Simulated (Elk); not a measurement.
## Ge: largest V_zz against volume scale

Results calculated with Elk 11.2.3 patched, not measured. All-electron APW+lo DFT of a crystal at fixed atoms, scaled to volume_scale times the given cell; pressure positive in compression, energy less spherical unpolarised free atoms, largest_vzz the field gradient of largest size among the nuclei.

The cell before it is scaled or strained (space group Imma, No. 74):
```
cell vectors (Å)
  -2.4959     2.6509     1.4369
   2.4959    -2.6509     1.4369
   2.4959     2.6509    -1.4369
atoms (fractions of the cell vectors)
Ge  0.68594  0.93594  0.75000
Ge  0.31406  0.06406  0.25000
```

Settings of every row: method all-electron APW+lo; functional PBE; relativity scalar; k mesh 11x11x11; filling fermi-dirac; smearing width 0.0544 eV; radius times cutoff 8; density cutoff 16 1/bohr; wave l max 10; potential l max 7; inner l max 3; radial mesh scale 2; empty states per atom 8; radial step 4; loop limit 120; point nuclei yes; added local orbitals none.

Atom:
| element | start moment (sign of the seed field) | sphere radius (Å) |
| --- | --- | --- |
| Ge | 0 | 1.233 |
| Ge | 0 | 1.233 |

Limits: no gap: field gradients move with the k mesh; the cell comes from a prototype or a list of computed structures and needn't be the stable phase.

| row | volume scale | V (Å³/atom) | largest V_zz (1e21 V/m^2) |
| --- | --- | --- | --- |
| 1 | 0.94 | 17.873 | -3.787 |
| 2 | 0.96 | 18.254 | -3.666 |
| 3 | 0.98 | 18.634 | -3.55 |
| 4 | 0.99 | 18.824 | -3.495 |
| 5 | 1.01 | 19.204 | -3.39 |
| 6 | 1.02 | 19.394 | -3.341 |
| 7 | 1.03 | 19.585 | -3.295 |
| 8 | 1.04 | 19.775 | -3.253 |
| 9 | 1.06 | 20.155 | ? |

Question: what largest V_zz should row 9 give?

Worked fit of largest V_zz. Take t = volume scale − 1. The shown rows have t = -0.06, -0.04, -0.02, -0.01, 0.01, 0.02, 0.03, 0.04. Least squares give largest V_zz = −3.4418 + 5.168 × t − 10.07 × t² 1e21 V/m^2; a straight line predicts inner rows, each left out in turn, worse (root mean square 0.0083 against 0.0014 1e21 V/m^2). The rows lie off it by 0.001, -0.001, -0.001, -0.001, 0.001, 0.001, 0.001, -0.002. The withheld row has t = 0.06, so the fit gives −3.4418 + 5.168 × (0.06) − 10.07 × (0.06)² = -3.168 1e21 V/m^2.

The calculation gave -3.181 1e21 V/m^2. The fit lies 0.013 1e21 V/m^2 (2.1 % of the column's range) above it; its largest miss of a shown row is 0.002 1e21 V/m^2. This row lies beyond the range of the fit.

Time and hardware: 9 timed runs behind this (inputs of 2 atoms) took 2.1 to 2.7 min of wall time each (median 2.6 min), on one thread of Arm Neoverse N1 (where recorded). Launch command: `OMP_NUM_THREADS=1 elk`. Some hosts were shared with other jobs.
